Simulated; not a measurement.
ZnNi: do energies and stresses tell the same story?

Level of theory: DFT PBEsol, scalar-relativistic, plane waves, PAW.

Cutoff 420 eV; k points 14×14×14 on the computed 2-atom cell (Γ-centred); Gaussian smearing, width 0.10 eV; no spin polarisation.

Relaxed cell: Pm-3m, a = 2.842 Å, b = 2.842 Å, c = 2.842 Å, α = 90.00°, β = 90.00°, γ = 90.00°, 2 atoms in the primitive cell. Whether it is the stable form of this composition wasn't checked.

Energies at zero smearing and pressures from the stress tensor, at volumes with shape and atoms relaxed:
| V (Å³/atom) | E − E(first) (meV/atom) | P (GPa) |
| --- | --- | --- |
| 10.096 | 0.00 | 29.96 |
| 10.440 | -53.72 | 20.38 |
| 10.785 | -88.58 | 12.37 |
| 11.129 | -107.68 | 5.65 |
| 11.473 | -113.53 | 0.01 |
| 11.817 | -108.27 | -4.72 |
| 12.161 | -93.71 | -8.69 |
| 12.620 | -62.38 | -12.99 |

**Question.** Check P = −dE/dV between neighbouring volumes, and get the bulk modulus from the pressures alone.

**Answer.** With 1 eV/Å³ = 160.2 GPa:
```csv
middle V (Å³/atom),−ΔE/ΔV (GPa),mean P (GPa)
10.268,25.007,25.172
10.613,16.227,16.378
10.957,8.889,9.008
11.301,2.722,2.827
11.645,-2.445,-2.358
11.989,-6.779,-6.705
12.391,-10.936,-10.839
```

The two differ by 0.17 GPa at most. The mean of two end pressures misses the average over a step by about ΔV² P″/12, up to 0.14 GPa here; with that taken off 0.03 GPa remains. The stress is the derivative of the free energy, not of the energy at zero smearing, and with free energies 0.01 GPa remains. Around V = 11.473 Å³/atom, the two neighbours give B = −V ΔP/ΔV = 11.473 × 10.37 / 0.688 = 172.8 GPa, against B0 = 171.8 GPa from the Birch–Murnaghan fit of the energies.

A ferromagnetic start lost its moments in a first run, so spin was left out; other magnetic orders weren't tried.

Wall times with 2 atoms in the input, where recorded: PBEsol single point (5 runs), 3 to 26 s each on one thread of Arm Neoverse V1; PBEsol cell relaxation, 6.1 s on one thread of Arm Neoverse V2. Launch command of the longest: `dft run input.yaml --threads 1 --pin off --max-ram 2560MiB --backend cpu --events-out ev --progress --plain --runs-dir out`. This isn't a like-for-like benchmark. The hosts were shared with other jobs. The program was a development build.
